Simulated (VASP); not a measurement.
The system is VSe2.

```xyz
6
Lattice="3.3550 0.0000 0.0000 -3.3550 5.8110 0.0000 0.0000 0.0000 6.1340" Properties=species:S:1:pos:R:3 pbc="T T T"
V     0.0000    0.0000    0.0000
V    -1.6775    2.9055    0.0000
Se    0.0000    1.9370    1.5335
Se    1.6775    0.9685    4.6005
Se   -1.6775    4.8425    1.5335
Se    0.0000    3.8740    4.6005
```

Base run:

| Item | Value |
| --- | --- |
| Program | VASP 6.6.1 |
| Functional | PBEsol |
| Potentials or basis | VASP PAW PBE potentials, release 64 (V_sv, Se) |
| Cutoff | 450 eV |
| k mesh | 8 × 4 × 4 |
| Occupations | gaussian, width 0.05 eV |
| Spin | collinear spin, ferromagnetic start |
| Starting moments | [1.0, 1.0, 0.0, 0.0, 0.0, 0.0] μB |
| Hubbard terms | V d U = 5 eV |

Its results: band gap on the k mesh none (metal or under the smearing width); pressure 6.4 GPa; net moment 2.13 μB per cell; site moments V +1.38; Se -0.15 μB; largest force 0.445 eV/Å.

Task: The run is repeated on the same cell with these changes: hubbard terms from V d U = 5 eV to none. What comes out?

Result: Band gap on the k mesh none (metal or under the smearing width); pressure -1.6 GPa; net moment 1.22 μB per cell; site moments V +0.62; Se -0.03 μB; largest force 0.164 eV/Å.

Caveats: the PAW data sets were made with another functional, which shifts forces and pressure a little; this functional lacks dispersion, which binds the layers, so the pressure and a relaxed spacing across them are unreliable.

Wall time of the runs with 6 atoms in the input: PBEsol single point, 97 s; PBEsol+U single point, 3.3 min. They ran on 2 MPI ranks of Intel Xeon 6975P-C (Granite Rapids). Launch command: `mpirun -np 2 vasp_std > vasp.out`. The times give a sense of scale, and aren't a controlled comparison. The hosts were shared with other jobs.
